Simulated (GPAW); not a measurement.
Runs of GPAW 26.7.0 on AgI. The structure is cubic, space group F-43m (No. 216). Conventional cell: a = 6.473 Å, b = 6.473 Å, c = 6.473 Å, α = 90.00°, β = 90.00°, γ = 90.00°. I (site symmetry -43m) has 4 Ag at 2.80 Å as nearest neighbours. Ag (site symmetry -43m) has 4 I at 2.80 Å as nearest neighbours. Measurements of this composition are mostly on another form, of space group No. 229.

```tsv
task	level	k mesh	smearing	maxiter	exx fraction	eps inf used	response ecut	response k mesh	mesh quality	gap on the mesh (eV)
hybrid scf	r2SCAN0	3 × 3 × 3	fermi-dirac 0.001 eV	40	0.25	-	-	-	coarse	(a)
single point	PBE	6 × 6 × 6	fermi-dirac 0.05 eV	80	-	-	-	-	not flagged	1.34
one-shot levels on a semilocal density	r2SCAN	4 × 4 × 4	fermi-dirac 0.001 eV	150	-	4.943	-	-	coarse	1.80
dielectric tensor	PBE	6 × 6 × 6	fermi-dirac 0.001 eV	150	-	-	80 eV	18 × 18 × 18	not flagged	1.34
```

Alike in all rows: potentials or basis GPAW PAW data sets (gpaw-data 1.2.1), pw; no spin polarisation; cell as given; cutoff (eV) 500.

Problem. Estimate the missing entries.

Solution. (a) 3.46.

Caveats: some runs use coarse meshes; spin-orbit coupling is left out, which moves the levels of the heavy elements; exact exchange converges slowly with the k mesh, and this mesh is small (some runs); the scaled meta-GGA exchange is a class typed in the script (some runs); energy and the plain gap are those of the semilocal run (some runs); the hybrids' values are one shot on its orbitals and mesh (some runs).

A k mesh can miss the band edges, and the runs leave out spin-orbit coupling on Ag, I.

Cost: 4 timed runs behind this (inputs of 2 atoms) took 28 s to 47 min of wall time each, on one thread of Intel Xeon at 2.5 GHz (Skylake/Cascade Lake). Of these: PBE single point, 28 s. The hosts were shared with other jobs, which can slow a run.
